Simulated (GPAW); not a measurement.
TiP:

```xyz
4
Lattice="4.2339 0.0000 0.0000 -2.1170 3.6667 0.0000 0.0000 0.0000 4.8709" Properties=species:S:1:pos:R:3 pbc="T T T"
Ti    0.0000    2.4444    1.2177
Ti    2.1170    1.2222    3.6532
P     2.1170    1.2222    1.2177
P     0.0000    2.4444    3.6532
```

The cell comes from a database or a generator and needn't be the stable form of this composition.

```yaml
Program: GPAW 26.7.0
Task: relaxation of cell and atoms
Functional: PBEsol
Potentials_or_basis: PAW data sets generated in the run's folder for this functional
Cutoff: 600 eV
Basis: pw
k_mesh: 5 × 5 × 4
Occupations: fermi-dirac, width 0.05 eV
Spin: no spin polarisation
```

At the start: pressure -3.4 GPa; volume 18.90 Å³/atom.

Question: How do energy, volume and symmetry change on relaxing?

Answer: Over 6 steps the energy falls by 5.1 meV/atom and the volume is 18.32 Å³/atom (-3.1 %); space group P6_3/mmc (No. 194, to 0.05 Å).

Step by step:
```csv
step,energy change (eV),largest force (eV/Å),pressure (GPa),volume (Å³)
1,0.0000,0.0000,-3.37,75.62
2,-0.0055,0.0000,-2.94,75.30
3,-0.0200,0.0000,0.10,73.19
4,-0.0201,0.0000,0.00,73.25
5,-0.0203,0.0000,-0.07,73.29
6,-0.0204,0.0000,-0.08,73.29
```

Final structure:
```cif
data_structure
_symmetry_space_group_name_H-M 'P 1'
_symmetry_Int_Tables_number 1
_cell_length_a 4.1873
_cell_length_b 4.1873
_cell_length_c 4.8266
_cell_angle_alpha 90.000
_cell_angle_beta 90.000
_cell_angle_gamma 120.000
_cell_volume 73.29
loop_
_atom_site_label
_atom_site_type_symbol
_atom_site_fract_x
_atom_site_fract_y
_atom_site_fract_z
_atom_site_occupancy
Ti1 Ti 0.33333 0.66667 0.25000 1
Ti2 Ti 0.66667 0.33333 0.75000 1
P1 P 0.66667 0.33333 0.25000 1
P2 P 0.33333 0.66667 0.75000 1
```

Caveat: the real-space grid changes only in steps as the cell moves.

Time and hardware: the PBEsol cell relaxation behind this (4 atoms in its input) took 5.1 min of wall time on one thread of Intel Xeon at 2.5 GHz (Skylake/Cascade Lake). The host was shared, so the time is rough.
